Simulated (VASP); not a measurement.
Runs of VASP 6.6.1 on SiC (Moissanite 3C). The structure is cubic, space group F-43m (No. 216). The conventional cell has a = 4.358 Å, b = 4.358 Å, c = 4.358 Å, α = 90.00°, β = 90.00°, γ = 90.00°. Si (site symmetry -43m) has 4 C at 1.89 Å as nearest neighbours. C (site symmetry -43m) has 4 Si at 1.89 Å as nearest neighbours. 

```tsv
level	gap on the mesh (eV)	pressure (GPa)	relaxed volume (Å³/atom)
vdW-DF	1.67	0.0	10.71
RPBE+D3	(b)	0.0	10.43
RPBE+D4	1.35	0.0	(a)
optPBE-vdW	1.55	0.0	10.57
revPBE+D4	1.34	0.1	10.16
```

Alike in all rows: task relaxation of cell and atoms; potentials or basis VASP PAW PBE potentials, release 64 (Si, C); no spin polarisation; cell relaxed; k mesh 10 × 10 × 10; cutoff (eV) 600; smearing fermi-dirac 0.05 eV.

Question: Estimate the missing entries.

Answer: (a) 10.14; (b) 1.37.

Caveats: the PAW data sets were made with another functional, which shifts forces and pressure a little.

A k mesh can miss the band edges.

Runs at the PBE level aren't shown here.

Cost: 5 timed runs behind this (inputs of 2 atoms) needed 27 s to 2.7 min of wall time each (median 31 s), on one MPI rank of AMD EPYC 7R43 (Zen 3) or Intel Xeon Platinum 8259CL (Skylake/Cascade Lake). The hosts were shared, so the times are rough.
